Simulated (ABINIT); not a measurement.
A run of ABINIT 10.8.3 (patched build) is set up as follows.

The input run.abi:

```
# Pseudopotentials
pp_dirpath "./"
pseudos "Sr.upf, Fe.upf, O.upf"

# Structure
acell 3*1.0 Angstrom
rprim
     3.8288137933     0.0000000000     0.0000000000
     0.0000000000     3.8288137933     0.0000000000
     0.0000000000     0.0000000000     3.8288137933
ntypat 3
znucl 38 26 8
natom 5
typat 1 2 3 3 3
xcart
     0.0000000000     0.0000000000     0.0000000000
     3.6177047258     3.6177047258     3.6177047258
     3.6177047258     3.6177047258     0.0000000000
     3.6177047258     0.0000000000     3.6177047258
     0.0000000000     3.6177047258     3.6177047258

# Plane-wave basis
ecut 41.0

# k points
kptopt 1
ngkpt 5 5 5
nshiftk 1
shiftk 0.0 0.0 0.0

# Exchange and correlation
ixc -116133

# Bands and occupations
nband 28
occopt 3
tsmear 0.05 eV

# Spin
nsppol 2
spinat
     0.0000000000     0.0000000000     0.0000000000
     0.0000000000     0.0000000000     3.0000000000
     0.0000000000     0.0000000000     0.0000000000
     0.0000000000     0.0000000000     0.0000000000
     0.0000000000     0.0000000000     0.0000000000

# SCF cycle
nstep 100
tolvrs 1.0e-10

# Output
iomode 3
prtwf 0
prtden 0
prteig 0
prtebands 0
prtvol 2
```

Potentials or basis: PseudoDojo NC SR PBEsol v0.4.1 standard.

Command:

```bash
$ mpirun --bind-to none -np 4 abinit run.abi > log 2>&1
```

Question: What does it give for the net moment?

Answer: 3.49 μB per cell.

Question: What does it give for the pressure?

Answer: -6.1 GPa.

Question: What does it give for the site moments?

Answer: Sr +0.01; Fe +2.89; O +0.17 μB.

Question: What does it give for the band gap on the k mesh?

Answer: None (metal or under the smearing width).

Caveat: a cell with one magnetic atom can't hold antiferromagnetic order, which such compounds often take; semilocal functionals often make such compounds metallic where correlation or magnetic order opens a gap, which also shifts bond lengths. With open d or f shells a metallic result of PBEsol can be an artefact of self-interaction; +U or a hybrid may open a gap.

A run of the PBEsol single point behind this (5 atoms in its input) needed 54 s (wall time) on 4 MPI ranks of Arm Neoverse V1. The host was shared with other jobs, which can slow a run.
